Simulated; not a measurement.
A 2-atom cell of RbH started from a crystallographic database with hydrogen sites as listed, relaxed with r2SCAN, was run under altered settings. All numbers are computed, without spin polarisation but where a row says otherwise.

```yaml
crystal:
  lattice:
    - [0.00000, 3.00215, 3.00215]
    - [3.00215, 0.00000, 3.00215]
    - [3.00215, 3.00215, 0.00000]
  atoms:
    - { symbol: Rb, position: [0.00000, 0.00000, 0.00000] }
    - { symbol: H, position: [0.50000, 0.50000, 0.50000] }
```

The base run's other keys:
```yaml
kpoints:
  mp_grid: { grid: [4, 4, 4] }
hamiltonian:
  xc: hse06
scf:
  occupations: { method: fixed }
  n_extra_bands: 4
```

It takes 9 iterations with 1067 plane waves at 420 eV and 8 k points, and leaves a mean stress of +0.11 GPa. The gap over this mesh is 3.908 eV. It ran on 4 threads of Arm Neoverse N1, with other jobs on the host.

Outcomes, with energy and stress as changes against the base:
```csv
setting,outcome,ΔF (meV/atom),Δ mean stress (GPa),gap on the mesh (eV),iterations,wall time
"PBE hybrid, exx coeff 0.3, omega 0.5 1/Å",converged,–,0.0,3.436,8,5 s
"PBE hybrid, exx coeff 0.2, omega 0.1 1/Å",converged,–,0.0,3.978,9,4.8 s
"PBE hybrid, exx coeff 0.75, omega 0.3 1/Å",converged,–,-0.4,5.294,13,6.1 s
hamiltonian.xc: wpbeh,converged,–,-0.1,3.874,9,4.9 s
scf.occupations: fermi_dirac 0.5,converged,-4.5,0.0,3.908,14,5.1 s
```
A dash marks a value that wasn't obtained or can't be compared. Stress is positive in compression. The base took 4.9 s.

- PBE hybrid, exx coeff 0.3, omega 0.5 1/Å. That is 30 % exact exchange, screened with ω = 0.5 1/Å, against HSE06's 25 % screened at 0.208 1/Å. The mean stress moves by 0.0 GPa and the gap on the mesh by -0.472 eV (to 3.436). Totals of different functionals aren't comparable.
- PBE hybrid, exx coeff 0.2, omega 0.1 1/Å. That is 20 % exact exchange, screened with ω = 0.1 1/Å, against HSE06's 25 % screened at 0.208 1/Å. The mean stress moves by 0.0 GPa and the gap on the mesh by +0.070 eV (to 3.978). Totals of different functionals aren't comparable. The program warns that on this mesh the truncation of the exchange isn't bounded, so part of the change can be an error of the mesh.
- PBE hybrid, exx coeff 0.75, omega 0.3 1/Å. That is 75 % exact exchange, screened with ω = 0.3 1/Å, against HSE06's 25 % screened at 0.208 1/Å. The mean stress moves by -0.4 GPa and the gap on the mesh by +1.386 eV (to 5.294). Totals of different functionals aren't comparable.
- hamiltonian.xc: wpbeh. The mean stress moves by -0.1 GPa and the gap on the mesh by -0.034 eV (to 3.874). It's another functional on the same cell, so totals aren't comparable.

The stress of a hybrid is loosely converged in these runs.

The meshes of the hybrids are coarse, so their gaps aren't converged to the digits shown.
